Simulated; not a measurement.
A calculation with the unnamed code. Plane-wave DFT: an element X is put into a periodic supercell of the crystal below and the atoms relax. X is one of the candidates, and is told by the neutral defect's formation energy over the elements (uncorrected), its moments where the run had spin, and its relaxed neighbours, eight at most.

```
cell
1.0
     6.2271   -1.5416    0.0062
     6.2271    1.5416    0.0062
    -1.3980    0.0000    5.7089
Ga O
4 6
Direct
  0.3415 0.3415 0.6858
  0.6585 0.6585 0.3142
  0.9101 0.9101 0.2053
  0.0899 0.0899 0.7947
  0.5040 0.5040 0.7433
  0.4960 0.4960 0.2567
  0.8263 0.8263 0.4357
  0.1737 0.1737 0.5643
  0.1635 0.1635 0.1092
  0.8365 0.8365 0.8908
```

| quantity | value |
| --- | --- |
| host atoms in supercell | 40 |
| functional | PBE |
| wave cutoff | 420 eV |
| k mesh | 2, 2, 2 |
| k shift | 0.5, 0.5, 0.5 mesh steps |
| gaussian smearing | 0.02 eV |
| start displacement | 0 angstrom |
| electrons started on | no chosen atoms |
| candidate elements | Ca, Sr, Ba, Eu, Yb, Lu |
| found formation energy | -3.633 eV |
| found largest move from host sites | 0.228 angstrom |

```csv
supercell vector,supercell times a (host cell vectors),supercell times b (host cell vectors),supercell times c (host cell vectors)
A,0,-1,-1
B,-2,1,0
C,-2,2,-1
```

```
change element  change kind  change place a (host cell vectors)  change place b (host cell vectors)  change place c (host cell vectors)
             X        on Ga                             -2.6585                              1.3415                             -1.3142
```

```json
{"found neighbour element": "O", "found neighbour distance (angstrom)": "2.125"}
{"found neighbour element": "O", "found neighbour distance (angstrom)": "2.134"}
{"found neighbour element": "O", "found neighbour distance (angstrom)": "2.138"}
{"found neighbour element": "O", "found neighbour distance (angstrom)": "2.239"}
{"found neighbour element": "O", "found neighbour distance (angstrom)": "2.27"}
{"found neighbour element": "O", "found neighbour distance (angstrom)": "2.273"}
```

Question: Which element is X?

Answer: Lu.

Caveats: the supercell is small.

Time and hardware: 4 timed runs behind this (inputs of 10 to 40 atoms) needed 5.6 to 79 s of wall time each, on 8 threads of Arm Neoverse V2. Of these: PBE single point (40 atoms), 5.6 s; PBE cell relaxation (10 atoms), 30 s; PBE relaxation (40 atoms), 79 s. Launch command: `dft run input.yaml --threads 8 --pin off --max-ram 16384MiB --backend cpu --events-out ev --progress --plain --runs-dir out`. This isn't a like-for-like benchmark. The machines were shared, so the times are rough. The program was a development build.
